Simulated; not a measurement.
# YNi2B2C (I4/mmm): other levels of theory at one geometry

Task: rerun one cell of YNi2B2C (I4/mmm) with changes to spin–orbit coupling, and weigh what each level gives against its time.

Method: DFT at several levels, plane waves, PAW.

## 1. The system as given

Symmetry: I4/mmm, No. 139, tetragonal system. The conventional cell has a = 3.542 Å, b = 3.542 Å, c = 10.420 Å, α = 90.00°, β = 90.00°, γ = 90.00°. Y (site symmetry 4/mmm) is surrounded by 4 C at 2.50 Å. Around Ni (site symmetry -4m2) lie 4 B at 2.09 Å. Around B (site symmetry 4mm) lie 1 C at 1.49 Å and 4 Ni at 2.09 Å. C (site symmetry 4/mmm) is surrounded by 2 B at 1.49 Å.

Structure file:

```xyz
6
Lattice="-1.7708 1.7708 5.2101 1.7708 -1.7708 5.2101 1.7708 1.7708 -5.2101" Properties=species:S:1:pos:R:3 pbc="T T T"
Y     0.0000    0.0000    5.2101
Ni    0.0000    1.7708    2.6051
Ni    1.7708    0.0000    2.6051
B     0.0000    0.0000    1.4943
B     0.0000    0.0000    8.9259
C     0.0000    0.0000    0.0000
```

This cell comes from an earlier session at PBE: 10.892 Å³/atom at 0.02 GPa, on a 16×16×16 mesh, no gap.

Levels to run: PBE+SOC. Hardware: 2 threads of Arm Neoverse V1, shared host.

## 2. PBE+SOC

Input file input.yaml:

```yaml
crystal:
  lattice:
    - [-1.7708305566, 1.7708305566, 5.2101063411]
    - [1.7708305566, -1.7708305566, 5.2101063411]
    - [1.7708305566, 1.7708305566, -5.2101063411]
  atoms:
    - { symbol: "Y", position: [0.5, 0.5, 0.0] }
    - { symbol: Ni, position: [0.75, 0.25, 0.5] }
    - { symbol: Ni, position: [0.25, 0.75, 0.5] }
    - { symbol: B, position: [0.1434025606, 0.1434025606, 0.0] }
    - { symbol: B, position: [0.8565974394, 0.8565974394, 0.0] }
    - { symbol: C, position: [0.0, 0.0, 0.0] }
basis:
  ecutwfc: 420
  ecutrho_ratio: 4
kpoints:
  mp_grid: { grid: [16, 16, 16] }
hamiltonian:
  xc: pbe
scf:
  occupations: { method: gaussian, width: 0.05 }
output:
  forces: true
  stress: true
  eigenvalues: true
  populations: true
  dos: { projected: true, de: 0.02 }
magnetization:
  noncollinear: true
  spin_orbit: true
```

On the command line:

```bash
$ dft run input.yaml --threads 2 --pin off --max-ram 5120MiB --backend cpu --events-out ev --progress --plain --runs-dir out
```

**Question.** What will these runs give? Wanted: for each run, pressure.

**Answer**, as computed:

| level | mesh | gap on the mesh (eV) | pressure (GPa) | time |
| --- | --- | --- | --- | --- |
| PBE | 16×16×16 | metal | 0.0 | 2.4 min* |
| PBE+SOC | 16×16×16 | metal | 0.0 | 3.9 min* |

Times are on 2 threads of Arm Neoverse V1, shared host. * Includes bands or densities of states.

Every level gives a metal. Total energies of different levels have different zeros and can't be compared.
